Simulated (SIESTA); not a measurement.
GaAgS2:

```
Ag Ga S
1.0
    -2.75698    2.75698    4.93277
     2.75698   -2.75698    4.93277
     2.75698    2.75698   -4.93277
Ag Ga S
2 2 4
Direct
  0.75000 0.25000 0.50000
  0.00000 0.00000 0.00000
  0.25000 0.75000 0.50000
  0.50000 0.50000 0.00000
  0.17900 0.62500 0.05400
  0.87500 0.82100 0.44600
  0.57100 0.12500 0.94600
  0.37500 0.42900 0.55400
```

The cell isn't the ideal one: volume scaled by 0.88.

* Program: SIESTA 5.4.2
* Task: relaxation of the atoms
* Functional: optB88-vdW
* Potentials or basis: PseudoDojo 0.4 standard (PBE files)
* Basis: DZ (energy shift 0.002 Ry; radii capped at 9.5 bohr)
* Grid cutoff: 800 Ry
* Energy shift: 0.002 Ry
* k mesh: 5 × 5 × 5
* Occupations: fermi-dirac, width 0.05 eV
* Spin: no spin polarisation

At the start: volume 18.75 Å³/atom.

Question: Where does the relaxation end?

Answer: Over 4 steps the energy falls by 51.2 meV/atom; space group I-42d (No. 122, to 0.05 Å).

The path:
```
step  energy change (eV)  largest force (eV/Å)
   1              0.0000                1.8137
   2             -0.2828                1.0132
   3             -0.3996                0.2912
   4             -0.4099                0.0045
```

Final structure:
```
Ag Ga S
1.0
    -2.75698    2.75698    4.93277
     2.75698   -2.75698    4.93277
     2.75698    2.75698   -4.93277
Ag Ga S
2 2 4
Direct
  0.75000 0.25000 0.50000
  0.00000 0.00000 0.00000
  0.25000 0.75000 0.50000
  0.50000 0.50000 0.00000
  0.15866 0.62500 0.03367
  0.87500 0.84134 0.46634
  0.59134 0.12500 0.96634
  0.37500 0.40866 0.53366
```

Caveat: the basis has no polarisation orbitals; semicore shells carry a single zeta, which can move pressures by several GPa and volumes by a few percent; the potentials were made for another functional, which shifts forces and pressure; the basis of atomic orbitals isn't converged, which shifts pressures, moduli and gaps.

The optB88-vdW relaxation behind this (8 atoms in its input) took 19 min on one thread of Arm Neoverse N1. Launch command: `siesta GaAgS2.fdf > GaAgS2.out 2>&1`. The host was shared, so the time is rough.
